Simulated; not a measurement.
## Point defect: Tl on an In site in InP

Computed with DFT PBE, scalar-relativistic, plane waves, PAW. Run with 420 eV cutoff, 2×2×2 k-mesh, shifted by half a step, Gaussian smearing of 0.02 eV, collinear spin in charge +1, -1 alone.

Host crystal, relaxed:

```xyz
2
Lattice="0.0000 2.9799 2.9799 2.9799 0.0000 2.9799 2.9799 2.9799 0.0000" Properties=species:S:1:pos:R:3 pbc="T T T"
In    0.0000    0.0000    0.0000
P     1.4899    1.4899    1.4899
```

Supercell of 32 atoms, rows in host cell vectors: 1 1 -3; -3 1 1; 1 1 1. Atoms relax at the host's cell, keeping the symmetry that the supercell leaves at the site. The cell is small, so energies carry finite-size errors of tenths of an eV. The host's Kohn–Sham gap is 0.44 eV. Atoms are taken from and returned to the elements' standard states. Charged cells are corrected for image charges with the computed static dielectric tensor (mean 15.1) and aligned with the host's potential at far atoms (alignment terms reach 0.08 eV; the program doubts the alignment in some charges, where it is up to 0.08 eV). No band-filling term is added, and the Fermi level counts from the host's valence band top.

Spin-orbit coupling is left out, which matters for the bands and energies of heavy elements. Starting moments were lost in some runs.

Defect: Tl on an In site set at (0.000, 0.000, 0.000) of the host cell. Before relaxation its nearest neighbours are 4 P at 2.58 Å.

```json
{"charge": "+1", "E_f at the valence band top (eV)": "1.45", "over the neutral state (eV)": "0.54", "moment (μB)": "1.00", "largest move (Å)": "0.05", "atoms near the site": "4 P at 2.63 Å"}
{"charge": "0", "E_f at the valence band top (eV)": "0.91", "over the neutral state (eV)": "0.00", "moment (μB)": "0.00", "largest move (Å)": "0.05", "atoms near the site": "4 P at 2.63 Å"}
{"charge": "-1", "E_f at the valence band top (eV)": "2.54", "over the neutral state (eV)": "1.62", "moment (μB)": "0.00", "largest move (Å)": "0.07", "atoms near the site": "4 P at 2.65 Å"}
```

Among the charges computed the stable one is 0 at the valence band top and stays so across the gap. In charge +1, -1 the extra carrier would gain by moving to a band edge of the host, so it isn't bound in the gap. In charge +1, -1 the cell has partly filled bands: a level of the defect may be part filled, the carrier may sit in the host's bands, or levels may cross between the k points, so transitions that involve it are doubtful.

Timing: 7 of the runs behind this took 5.6 to 54 s of wall time each (median 22 s), on 1 to 4 threads of Arm Neoverse V2 or Intel Xeon 6975P-C (Granite Rapids), where recorded. For example: PBE single point, 11 s on 4 threads; PBE relaxation (3 runs), 22 to 54 s each on 4 threads. Launch command of the longest: `dft run input.yaml --threads 4 --pin off --max-ram 6144MiB --backend cpu --events-out ev --progress --plain --runs-dir out`. The times give a sense of scale, and aren't a controlled comparison. Some machines were shared, so the times are rough. The program was a development build.
